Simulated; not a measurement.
CdBr₂ (started from an entry of an open crystallographic database), relaxed with r2SCAN+rVV10, was run under altered settings. All numbers are computed, without spin polarisation but where a row says otherwise.

```xyz
3
Lattice="1.9905 1.1492 6.2828 -1.9905 1.1492 6.2828 0.0000 -2.2985 6.2828" Properties=species:S:1:pos:R:3 pbc="T T T"
Cd    0.0000    0.0000    0.0000
Br    0.0000    0.0000    4.7168
Br    0.0000    0.0000   14.1316
```

The base run's other keys:
```yaml
kpoints:
  mp_grid: { grid: [4, 4, 4] }
hamiltonian:
  xc: hse06
scf:
  occupations: { method: fixed }
  n_extra_bands: 4
```

It takes 12 iterations with 1701 plane waves at 420 eV and 13 k points, and leaves a mean stress of +1.21 GPa. The gap over this mesh is 4.066 eV.

Outcomes, with energy and stress as changes against the base:
```csv
setting,outcome,ΔF (meV/atom),Δ mean stress (GPa),gap on the mesh (eV),iterations
"PBE hybrid, exx coeff 0.35, omega 0.3 1/Å",converged,–,-0.3,4.272,15
"PBE hybrid, exx coeff 1.5, omega 0.3 1/Å",refused,–,–,–,–
"PBE hybrid, exx coeff 0.4, unscreened",converged,–,-0.7,5.967,16
"PBE hybrid, exx coeff 0.1, omega 0.1 1/Å",converged,–,+0.6,3.449,12
scf.max_iter: 2,not converged,–,–,–,4
"kpoints.mp_grid.grid: [3, 3, 3]",converged,+19.8,+0.3,4.086,13
```
A dash marks a value that wasn't obtained or can't be compared. Stress is positive in compression.

- PBE hybrid, exx coeff 0.35, omega 0.3 1/Å. That is 35 % exact exchange, screened with ω = 0.3 1/Å, against HSE06's 25 % screened at 0.208 1/Å. The mean stress moves by -0.3 GPa and the gap on the mesh by +0.206 eV (to 4.272). Totals of different functionals aren't comparable.
- PBE hybrid, exx coeff 1.5, omega 0.3 1/Å. The input is refused before any iteration. Error: invalid value for `hamiltonian.xc.exx.coeff`: must be finite and in (0, 1]; got 1.5
- PBE hybrid, exx coeff 0.4, unscreened. That is 40 % exact exchange, at all ranges, against HSE06's 25 % screened at 0.208 1/Å. The mean stress moves by -0.7 GPa and the gap on the mesh by +1.901 eV (to 5.967). Totals of different functionals aren't comparable.
- PBE hybrid, exx coeff 0.1, omega 0.1 1/Å. That is 10 % exact exchange, screened with ω = 0.1 1/Å, against HSE06's 25 % screened at 0.208 1/Å. The mean stress moves by +0.6 GPa and the gap on the mesh by -0.617 eV (to 3.449). Totals of different functionals aren't comparable. The program warns that on this mesh the truncation of the exchange isn't bounded, so part of the change can be an error of the mesh.
- scf.max_iter: 2. The run did not converge. It stopped after 4 iterations; the base needs 12. Nothing that it printed is a property of the solid. Error: did not converge after 2 iterations: dr2 = 2.65e-3 (threshold 1.00e-7), under the density mixer `msr1`, which `scf.mixing.algorithm: auto` chose by the deck's other keys (type `scf.mixing.algorithm: msr1` to keep it); this is the SCF of exchange-loop cycle 1 […]
- kpoints.mp_grid.grid: [3, 3, 3]. The free energy moves by +19.8 meV an atom, the mean stress by +0.3 GPa and the gap on the mesh by +0.020 eV (to 4.086). The mesh is too coarse.

The runs are scalar-relativistic, without spin-orbit coupling.

The stress of a hybrid is loosely converged in these runs.

The meshes of the hybrids are coarse, so their gaps aren't converged to the digits shown.

Cost: 6 of the runs behind this (inputs of 3 atoms; 1 unconverged or failed) lasted 7.3 to 29 s of wall time each (median 24 s), on 4 threads (processor not recorded). For example: HSE06 single point, 25 s. Launch command: `dft run input.yaml --threads 4 --pin off --max-ram 3686MiB --backend cpu --events-out ev --progress --plain --runs-dir out`. The program was a development build.
